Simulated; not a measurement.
**What moves the field gradients of Na₂In₂GeSe₆?**

Cell of run 1: a refined structure from the COD, taken as it stands.

Space group Cc (No. 9); a = 12.7070, b = 8.1157, c = 12.7600 Å, β = 108.70°.

| site | Wyckoff | site symmetry | x | y | z |
| --- | --- | --- | --- | --- | --- |
| Na1 | 4a | 1 | 0.2596 | 0.0736 | 0.4909 |
| Na3 | 4a | 1 | 0.5423 | 0.1830 | 0.3308 |
| In5 | 4a | 1 | 0.9109 | 0.0663 | 0.4877 |
| In7 | 4a | 1 | 0.7270 | 0.0767 | 0.6827 |
| Ge | 4a | 1 | 0.4719 | 0.2756 | 0.7383 |
| Se11 | 4a | 1 | 0.0516 | 0.0060 | 0.6840 |
| Se13 | 4a | 1 | 0.5468 | 0.7582 | 0.4303 |
| Se15 | 4a | 1 | 0.3474 | 0.3047 | 0.3695 |
| Se17 | 4a | 1 | 0.7449 | 0.2238 | 0.5120 |
| Se19 | 4a | 1 | 0.5144 | 0.0412 | 0.6499 |
| Se21 | 4a | 1 | 0.2779 | 0.2656 | 0.6922 |

One atom of each set is listed; the run and its k-mesh use a cell of 22 atoms with edges of 7.54, 7.54, 12.76 Å.

Relaxed positions (PBE, cell held):

Na1 (0.2593, 0.0770, 0.4952)
Na3 (0.5436, 0.1924, 0.3238)
In5 (0.9125, 0.0656, 0.4869)
In7 (0.7256, 0.0799, 0.6820)
Ge (0.4713, 0.2718, 0.7402)
Se11 (0.0545, 0.0036, 0.6859)
Se13 (0.5508, 0.7645, 0.4335)
Se15 (0.3492, 0.2977, 0.3697)
Se17 (0.7432, 0.2260, 0.5083)
Se19 (0.5099, 0.0382, 0.6449)
Se21 (0.2751, 0.2634, 0.6978)

All runs are DFT with the program (plane waves and PAW, scalar-relativistic unless spin–orbit coupling is named, Γ-centred meshes, Fermi–Dirac smearing where given) in this cell.

Run 1: PBE, atoms as given; 420 eV, 4×4×3 k-points, smearing 0.02 eV.
Run 2: PBE, atoms relaxed; 420 eV, 4×4×3 k-points, smearing 0.02 eV.
Run 3: r2SCAN, at the relaxed atoms; 500 eV, 4×4×3 k-points, smearing 0.02 eV.
Run 4: PBE, gradients read without the response of the cores, at the relaxed atoms; 420 eV, 4×4×3 k-points, smearing 0.02 eV.

Problem. What does each run give, and what moves the gradients most?

Solution. 

```
run  Se13 V_zz (η)  Se19 V_zz (η)  Se21 V_zz (η)
  1   -30.9 (0.71)   -30.2 (0.75)   -31.0 (0.82)
  2   -32.3 (0.64)   -31.1 (0.71)   -31.3 (0.82)
  3   -32.6 (0.68)   -31.4 (0.75)   -31.7 (0.86)
  4   -31.1 (0.64)   -29.9 (0.71)   -30.1 (0.82)
```

V_zz in 10²¹ V/m²; 3 of the 11 sets of like atoms are followed. Against run 1, the gradient tensors on these sites move by at most 2.61 in run 2 (Se19), 3.04 in run 3 (Se19), 2.51 in run 4 (Se21). Taken one at a time, the positions of the atoms (as given or relaxed) move the tensors on these sites by up to 2.61 (largest principal value of the change, on Se19), the response of the cores by 1.28 (Se13), the functional (r2SCAN with its higher cutoff) by 0.99 (Se21).

Without spin–orbit coupling (the program notes it for In) the gradients can shift by some per cent, and by up to a factor of two, as the program warns. In runs 1, 3 the atoms aren't at the calculated equilibrium (largest force 0.43, 0.34 eV/Å).

Cost: 4 timed runs behind this (inputs of 22 atoms) took 29 s to 2.4 min of wall time each, on 4 threads of AMD EPYC 9R45 (Zen 5). Launch command: `dft run input.yaml --threads 4 --pin off --max-ram 8192MiB --backend cpu --events-out ev --progress --plain --runs-dir out`. The hosts were shared, so the times are rough. The program was a development build.
